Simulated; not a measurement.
Bicrystals of relaxed bulk Si (Fd-3m, 20.45 Å³/atom, gap on the mesh 0.62 eV): one grain is mirrored in the boundary plane and shifted (fractions of the plane's cell), where said the two species change places in it, close atoms are joined, tilt boundaries are opened by 0.15 Å, then atoms and the cell's height are relaxed. Energies are the mean of the cell's two boundaries over the bulk on a matched mesh; other shifts may lie lower.

Theory: DFT PBE, scalar-relativistic, plane waves, PAW.

Cutoff 420 eV, Gaussian smearing of 0.05 eV, energies at zero smearing, symmetry of each start kept, no spin polarisation.

| start | atoms | k mesh | boundary energy (mJ/m²) | excess width (Å) | gap on the mesh (eV) |
| --- | --- | --- | --- | --- | --- |
| Σ5 (310), mirror on a plane, shift [0, 0] | 40 | 6×4×2 | 457 | 0.07 | 0.25 |
| Σ5 (310), mirror on a plane, shift [0.5, 0.5] | 40 | 6×4×2 | 1878 | -0.62 | 0 |

Small energy differences in metals hang on the k mesh (about 10 mJ/m² or 1 to 2 meV/atom on the mesh of the relaxation).

Cost: 2 runs of about 81 core-minutes in all, on Intel Xeon 6975P-C (Granite Rapids) (shared hosts).